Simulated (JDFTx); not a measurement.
# WN2 (P-6m2) in JDFTx: equation of state

How stiff is WN2 in PBEsol, and what volume does it want? The cell is scaled to several volumes.

Everything below comes from runs of JDFTx 1.7.0 (patched build). Logs are shortened: lines on timing, memory, paths and dates and some standing lists are left out, and cuts for length are marked. The log counts tension as positive stress, the text compression.

### Step 1. The structure

It takes space group P-6m2 (No. 187, hexagonal). Conventional cell: a = 2.916 Å, b = 2.916 Å, c = 3.901 Å, α = 90.00°, β = 90.00°, γ = 120.00°. Around W (site symmetry -6m2) lie 6 N at 2.09 Å. Around N (site symmetry 3m) lie 1 N at 1.42 Å.

The cell comes from a database or a generator and needn't be the stable form of this composition.

### Step 2. Equation of state, PBEsol, 9.00 Å³/atom (volume scaled by 0.94)

File WN2.in:

```
lattice \
    5.3987139870    -2.6993569934     0.0000000000 \
    0.0000000000     4.6754234603     0.0000000000 \
    0.0000000000     0.0000000000     7.2215353227
coords-type Lattice
ion W      0.6666666667     0.3333333333     0.5000000000 1
ion N      0.0000000000     0.0000000000     0.1817509600 1
ion N      0.0000000000     0.0000000000     0.8182490400 1

ion-species pseudo/W.upf
ion-species pseudo/N.upf
elec-cutoff 42 336
elec-ex-corr gga-PBEsol
kpoint-folding 10 10 7
elec-smearing Fermi 0.0018374661
elec-n-bands 18
electronic-SCF nIterations 100 energyDiffThreshold 1e-09
electronic-minimize nIterations 30 energyDiffThreshold 1e-7
forces-output-coords Cartesian

dump-name run.$VAR
dump End Ecomponents EigStats BandEigs Kpoints Forces Stress
```

Potentials or basis: PseudoDojo-SR-PBEsol-0.4.1-standard with smoothed tails.

Launch:

```
jdftx -c 1 -i WN2.in -o WN2.out
```

Log:

```text
*************** JDFTx 1.7.0 (patched build) ***************

Input parsed successfully to the following command list (including defaults):
[... the input with its defaults ...]

---------- Setting up symmetries ----------

Found 24 point-group symmetries of the bravais lattice
Found 12 space-group symmetries with basis
Applied RMS atom displacement 1.46934e-10 bohrs to make symmetries exact.

---------- Initializing the Grid ----------
R =
[      5.39871     -2.69936            0  ]
[            0      4.67542            0  ]
[            0            0      7.22154  ]
unit cell volume = 182.281
G =
[    1.16383   0.671938         -0  ]
[          0    1.34388          0  ]
[          0         -0   0.870062  ]
Minimum fftbox size, Smin = [  48  48  60  ]
Chosen fftbox size, S = [  48  48  60  ]

---------- Initializing tighter grid for wavefunction operations ----------
R =
[      5.39871     -2.69936            0  ]
[            0      4.67542            0  ]
[            0            0      7.22154  ]
unit cell volume = 182.281
G =
[    1.16383   0.671938         -0  ]
[          0    1.34388          0  ]
[          0         -0   0.870062  ]
Minimum fftbox size, Smin = [  32  32  44  ]
Chosen fftbox size, S = [  32  32  48  ]

---------- Exchange Correlation functional ----------
Initalized PBEsol GGA exchange.
Initalized PBEsol GGA correlation.

---------- Setting up pseudopotentials ----------
Width of ionic core gaussian charges (only for fluid interactions / plotting) set to 0

Reading pseudopotential file 'pseudo/W.upf':
  'W' pseudopotential, 'PBESOL' functional
  Generated using ONCVPSP code by D. R. Hamann
  14 valence electrons, 4 orbitals, 8 projectors, 1001 radial grid points, with lMax = 3
    5S    l: 0   occupation:  2.0   eigenvalue: -2.907164
    5P    l: 1   occupation:  6.0   eigenvalue: -1.588366
    5D    l: 2   occupation:  4.0   eigenvalue: -0.165815
    6S    l: 0   occupation:  2.0   eigenvalue: -0.211168
  Core radius for overlap checks: 2.00 bohrs.

Reading pseudopotential file 'pseudo/N.upf':
  'N' pseudopotential, 'PBESOL' functional
  Generated using ONCVPSP code by D. R. Hamann
  5 valence electrons, 2 orbitals, 4 projectors, 1001 radial grid points, with lMax = 1
    2S    l: 0   occupation:  2.0   eigenvalue: -0.678237
    2P    l: 1   occupation:  3.0   eigenvalue: -0.258576
  Core radius for overlap checks: 1.31 bohrs.

Initialized 2 species with 3 total atoms.

Folded 1 k-points by 10x10x7 to 700 k-points.

---------- Setting up k-points, bands, fillings ----------
Adding inversion symmetry to k-mesh for non-inversion-symmetric unit cell.
Reduced to 56 k-points under symmetry.
Computing the number of bands and number of electrons
Calculating initial fillings.
nElectrons:  24.000000   nBands: 18   nStates: 56

----- Setting up reduced wavefunction bases (one per k-point) -----
average nbasis = 2369.464 , ideal nbasis = 2369.784

---------- Setting up ewald sum ----------
Optimum gaussian width for ewald sums = 1.883520 bohr.
Real space sum over 1089 unit cells with max indices [  5  5  4  ]
Reciprocal space sum over 2535 terms with max indices [  6  6  7  ]

---------- Allocating electronic variables ----------
Initializing wave functions:  linear combination of atomic orbitals
W pseudo-atom occupations:   s ( 2 2 )  p ( 6 )  d ( 4 )
N pseudo-atom occupations:   s ( 2 )  p ( 3 )
	FillingsUpdate:  mu: +0.728689409  nElectrons: 24.000000
LCAOMinimize: Iter:   0  F: -88.7972132036284165  |grad|_K:  6.030e-03  alpha:  1.000e+00
	FillingsUpdate:  mu: +0.738470958  nElectrons: 24.000000
LCAOMinimize: Iter:   1  F: -88.9005593370940090  |grad|_K:  1.981e-03  alpha:  2.024e-01  linmin: -4.559e-01  cgtest:  9.288e-01
LCAOMinimize: Encountered beta<0, resetting CG.
[... 10 lines of inner loops ...]
LCAOMinimize: Iter:   6  F: -88.9130210254087103  |grad|_K:  4.291e-07  alpha:  8.788e-01  linmin: -1.419e-04  cgtest: -5.103e-03
	FillingsUpdate:  mu: +0.734835016  nElectrons: 24.000000
LCAOMinimize: Iter:   7  F: -88.9130210259445448  |grad|_K:  8.944e-08  alpha:  2.879e-01  linmin:  4.004e-05  cgtest: -6.092e-04
LCAOMinimize: Converged (|Delta F|<1.000000e-06 for 2 iters).

-------- Electronic minimization -----------
Will mix electronic density at each iteration.
	FillingsUpdate:  mu: +0.734835016  nElectrons: 24.000000
	FillingsUpdate:  mu: +0.720074137  nElectrons: 24.000000
SCF: Cycle:  0   F: -89.035578719093365   dF: -1.226e-01   |Residual|: 1.112e-01   |deigs|: 2.652e-02
	FillingsUpdate:  mu: +0.717813257  nElectrons: 24.000000
SCF: Cycle:  1   F: -89.039772019768350   dF: -4.193e-03   |Residual|: 5.700e-02   |deigs|: 6.260e-03
	FillingsUpdate:  mu: +0.715775995  nElectrons: 24.000000
SCF: Cycle:  2   F: -89.040446133593946   dF: -6.741e-04   |Residual|: 7.596e-03   |deigs|: 5.667e-03
	FillingsUpdate:  mu: +0.716241463  nElectrons: 24.000000
SCF: Cycle:  3   F: -89.040502768668659   dF: -5.664e-05   |Residual|: 3.915e-03   |deigs|: 1.315e-03
	FillingsUpdate:  mu: +0.716718607  nElectrons: 24.000000
SCF: Cycle:  4   F: -89.040507835181927   dF: -5.067e-06   |Residual|: 1.507e-03   |deigs|: 8.234e-04
	FillingsUpdate:  mu: +0.716666593  nElectrons: 24.000000
SCF: Cycle:  5   F: -89.040509282503734   dF: -1.447e-06   |Residual|: 3.988e-04   |deigs|: 2.753e-04
	FillingsUpdate:  mu: +0.716676743  nElectrons: 24.000000
SCF: Cycle:  6   F: -89.040509479210087   dF: -1.967e-07   |Residual|: 1.025e-04   |deigs|: 1.297e-04
	FillingsUpdate:  mu: +0.716687077  nElectrons: 24.000000
SCF: Cycle:  7   F: -89.040509552959392   dF: -7.375e-08   |Residual|: 4.446e-05   |deigs|: 2.229e-04
	FillingsUpdate:  mu: +0.716687632  nElectrons: 24.000000
SCF: Cycle:  8   F: -89.040509570744405   dF: -1.779e-08   |Residual|: 1.989e-05   |deigs|: 1.333e-04
	FillingsUpdate:  mu: +0.716685508  nElectrons: 24.000000
SCF: Cycle:  9   F: -89.040509577645324   dF: -6.901e-09   |Residual|: 7.131e-06   |deigs|: 1.535e-04
	FillingsUpdate:  mu: +0.716685219  nElectrons: 24.000000
SCF: Cycle: 10   F: -89.040509579432168   dF: -1.787e-09   |Residual|: 5.709e-06   |deigs|: 1.163e-04
	FillingsUpdate:  mu: +0.716684816  nElectrons: 24.000000
SCF: Cycle: 11   F: -89.040509580179361   dF: -7.472e-10   |Residual|: 1.759e-06   |deigs|: 1.328e-04
	FillingsUpdate:  mu: +0.716684820  nElectrons: 24.000000
SCF: Cycle: 12   F: -89.040509580356229   dF: -1.769e-10   |Residual|: 5.273e-07   |deigs|: 7.383e-05
SCF: Converged (|Delta E|<1.000000e-09 for 2 iters).

Setting wave functions to eigenvectors of Hamiltonian

# Stress tensor in Cartesian coordinates [Eh/a0^3]:
[ -0.000580683 -1.24198e-14            0  ]
[ -1.24199e-14 -0.000580683            0  ]
[            0            0 -0.000913426  ]

# Ionic positions in lattice coordinates:
ion W   0.666666666677778   0.333333333322222   0.500000000000000 1
ion N   0.000000000011111  -0.000000000011111   0.181750960000000 1
ion N   0.000000000011111  -0.000000000011111   0.818249040000000 1

# Forces in Cartesian coordinates:
force W  -0.000000000000000  -0.000000000000000   0.000000000000000 1
force N   0.000000000000000   0.000000000000000  -0.002256855551141 1
force N   0.000000000000000   0.000000000000000   0.002256855551141 1

# Energy components:
   Eewald =      -77.0837980991753824
       EH =       12.8492406532752383
     Eloc =      -55.1092998979204722
      Enl =       10.6363407060387427
      Exc =      -22.6328475305181485
 Exc_core =        7.5117196530736408
       KE =       34.7881349349466831
-------------------------------------
     Etot =      -89.0405095802797035
       TS =        0.0000000000765303
-------------------------------------
        F =      -89.0405095803562290

IonicMinimize: Iter:   0  F: -89.040509580356229  |grad|_K:  1.064e-03
IonicMinimize: None of the convergence criteria satisfied after 0 iterations.

#--- Lowdin population analysis ---
# oxidation-state W +0.903
# oxidation-state N -0.392 -0.392

Dumping 'run.eigStats' ...
	eMin: -2.048226 at state 0 ( [ +0.000000 +0.000000 +0.000000 ] spin 0 )
	HOMO: +0.684988 at state 55 ( [ +0.300000 +0.300000 +0.428571 ] spin 0 )
	mu  : +0.716685
	LUMO: +0.747501 at state 0 ( [ +0.000000 +0.000000 +0.000000 ] spin 0 )
	eMax: +1.136882 at state 54 ( [ +0.300000 +0.300000 +0.285714 ] spin 0 )
	HOMO-LUMO gap: +0.062513
	Optical gap  : +0.066190 at state 55 ( [ +0.300000 +0.300000 +0.428571 ] spin 0 )
Done!
[note: mu as printed may lie anywhere between the filled and the empty levels]
```

It took 45 s on 1 thread of Intel Xeon 6975P-C (Granite Rapids), shared host; peak memory 0.18 GiB.

Results:

```yaml
Free_energy: -2422.9157 eV
Pressure: 20.3 GPa
Largest_force: 0.116 eV/Å
Band_gap_on_the_k_mesh: 1.70 eV, indirect (least direct gap 1.80 eV)
Loewdin_charges: W +0.90; N -0.39 e
```

Caveat: spin-orbit coupling is left out, which moves the levels of the heavy elements; an odd mesh through Γ misses points on the zone boundary, where band edges often lie.

### Step 3. Equation of state, PBEsol, 9.20 Å³/atom (volume scaled by 0.96)

Edit WN2.in of step 2 so:

```diff
@@ -1,5 +1,5 @@
 lattice \
-    5.3987139870    -2.6993569934     0.0000000000 \
-    0.0000000000     4.6754234603     0.0000000000 \
-    0.0000000000     0.0000000000     7.2215353227
+    5.4367343522    -2.7183671760     0.0000000000 \
+    0.0000000000     4.7083500624     0.0000000000 \
+    0.0000000000     0.0000000000     7.2723928809
 coords-type Lattice
@@ -21,2 +21,2 @@
 dump-name run.$VAR
-dump End Ecomponents EigStats BandEigs Kpoints Forces Stress
+dump End Ecomponents EigStats BandEigs Kpoints Forces Stress ElecDensity Dtot KEdensity
```

Potentials or basis: PseudoDojo-SR-PBEsol-0.4.1-standard with smoothed tails.

Launch:

```
jdftx -c 1 -i WN2.in -o WN2.out
```

It took 46 s on 1 thread of Intel Xeon 6975P-C (Granite Rapids), shared host; peak memory 0.2 GiB.

The run converged. Its results:

- Free energy: -2422.9714 eV
- Pressure: 10.8 GPa
- Largest force: 0.025 eV/Å
- Band gap on the k mesh: 1.67 eV, indirect (least direct gap 1.72 eV)
- Loewdin charges: W +0.91; N -0.40 e

Caveat: spin-orbit coupling is left out, which moves the levels of the heavy elements; an odd mesh through Γ misses points on the zone boundary, where band edges often lie.

### Step 4. Equation of state, PBEsol, 9.39 Å³/atom (volume scaled by 0.98)

Edit WN2.in of step 3 so:

```diff
@@ -1,5 +1,5 @@
 lattice \
-    5.4367343522    -2.7183671760     0.0000000000 \
-    0.0000000000     4.7083500624     0.0000000000 \
-    0.0000000000     0.0000000000     7.2723928809
+    5.4742302567    -2.7371151283     0.0000000000 \
+    0.0000000000     4.7408224684     0.0000000000 \
+    0.0000000000     0.0000000000     7.3225488994
 coords-type Lattice
```

Launch:

```
jdftx -c 1 -i WN2.in -o WN2.out
```

It took 48 s on 1 thread of Intel Xeon 6975P-C (Granite Rapids), shared host; peak memory 0.19 GiB.

It converged, with:

- Free energy: -2422.9945 eV
- Pressure: 2.2 GPa
- Largest force: 0.060 eV/Å
- Band gap on the k mesh: 1.64 eV, indirect (least direct gap 1.65 eV)
- Loewdin charges: W +0.92; N -0.40 e

Caveat: spin-orbit coupling is left out, which moves the levels of the heavy elements; an odd mesh through Γ misses points on the zone boundary, where band edges often lie.

### Step 5. Equation of state, PBEsol, 9.58 Å³/atom

Edit WN2.in of step 4 so:

```diff
@@ -1,5 +1,5 @@
 lattice \
-    5.4742302567    -2.7371151283     0.0000000000 \
-    0.0000000000     4.7408224684     0.0000000000 \
-    0.0000000000     0.0000000000     7.3225488994
+    5.5112194210    -2.7556097104     0.0000000000 \
+    0.0000000000     4.7728560243     0.0000000000 \
+    0.0000000000     0.0000000000     7.3720270821
 coords-type Lattice
```

Launch:

```
jdftx -c 1 -i WN2.in -o WN2.out
```

Run time: 63 s. Hardware: 1 thread of Intel Xeon 6975P-C (Granite Rapids), shared host; peak memory 0.2 GiB.

Results (log left out):

* Free energy: -2422.9885 eV
* Pressure: -5.5 GPa
* Largest force: 0.138 eV/Å
* Band gap on the k mesh: 1.57 eV, direct
* Loewdin charges: W +0.93; N -0.40 e

Caveat: spin-orbit coupling is left out, which moves the levels of the heavy elements; an odd mesh through Γ misses points on the zone boundary, where band edges often lie.

### Step 6. Equation of state, PBEsol, 9.77 Å³/atom (volume scaled by 1.02)

Edit WN2.in of step 5 so:

```diff
@@ -1,5 +1,5 @@
 lattice \
-    5.5112194210    -2.7556097104     0.0000000000 \
-    0.0000000000     4.7728560243     0.0000000000 \
-    0.0000000000     0.0000000000     7.3720270821
+    5.5477186266    -2.7738593132     0.0000000000 \
+    0.0000000000     4.8044652635     0.0000000000 \
+    0.0000000000     0.0000000000     7.4208498764
 coords-type Lattice
```

Potentials or basis: PseudoDojo-SR-PBEsol-0.4.1-standard with smoothed tails.

Launch:

```
jdftx -c 1 -i WN2.in -o WN2.out
```

Run time: 64 s. Hardware: 1 thread of Intel Xeon 6975P-C (Granite Rapids), shared host; peak memory 0.2 GiB.

The run converged. Its results:

| Item | Value |
| --- | --- |
| Free energy | -2422.9562 eV |
| Pressure | -12.4 GPa |
| Largest force | 0.209 eV/Å |
| Band gap on the k mesh | 1.50 eV, direct |
| Loewdin charges | W +0.94; N -0.41 e |

Caveat: spin-orbit coupling is left out, which moves the levels of the heavy elements; an odd mesh through Γ misses points on the zone boundary, where band edges often lie.

(Part 1 of 2 ends here.)
